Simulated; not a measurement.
SrClF, a database entry at a rescaled volume

```
Sr F Cl
1.0
     4.17519    0.00000    0.00000
     0.00000    4.17519    0.00000
     0.00000    0.00000    7.04102
Sr F Cl
2 2 2
Direct
  0.25000 0.25000 0.20150
  0.75000 0.75000 0.79850
  0.75000 0.25000 0.00000
  0.25000 0.75000 0.00000
  0.25000 0.25000 0.64290
  0.75000 0.75000 0.35710
```

Single point with r2SCAN, no spin polarisation. Cutoff 500 eV, PAW datasets, 6×6×4 Γ-centred k mesh, methfessel-paxton filling (width 0.2398 eV).

(1) What is the band gap?

(2) Describe some of the short contacts.

(3) Which element gives electrons and which takes them?

(4) Where is the largest force?

(5) What does the stress say?

(6) What is the formation energy?

Origin: a database entry at a rescaled volume. Caveats: wide smearing.

Results:

(1) The gap is 6.51 eV, direct at the points sampled.

(2) Sr–F at 2.52 Å: least valence density 0.20 e/Å³ and ELF 0.06 there, a closed-shell (ionic or weak) contact. F–F at 2.95 Å: least valence density 0.06 e/Å³ and ELF 0.02 there, a closed-shell (ionic or weak) contact. Cl–Sr at 3.11 Å: least valence density 0.11 e/Å³ and ELF 0.05 there, a closed-shell (ionic or weak) contact. Both are smooth PAW fields, read partly inside the augmentation spheres.

(3) Bader charges in e: Sr +1.69, Cl -0.83, F -0.86. In the mean Sr gives up most and F takes most.

(4) The largest is on Sr1 (and as large on other atoms): 0.18 eV/Å, components (0.00, 0.00, -0.18). It makes 56° with the line to a nearest neighbour, F3 at 2.52 Å.

(5) The pressure is -1.9 GPa (compression positive), so with the atoms held at these fractions the cell would first shrink.

(6) -3.61 eV an atom against the elements' usual phases (free molecules for gases, crystals otherwise, with no correction for O₂ or N₂), so it is bound against them; other compounds may still compete. Relaxing would lower it.

Time and hardware: the run behind this (6 atoms in its input) took 58 s (wall time) on one thread (processor not recorded). The program was a development build.
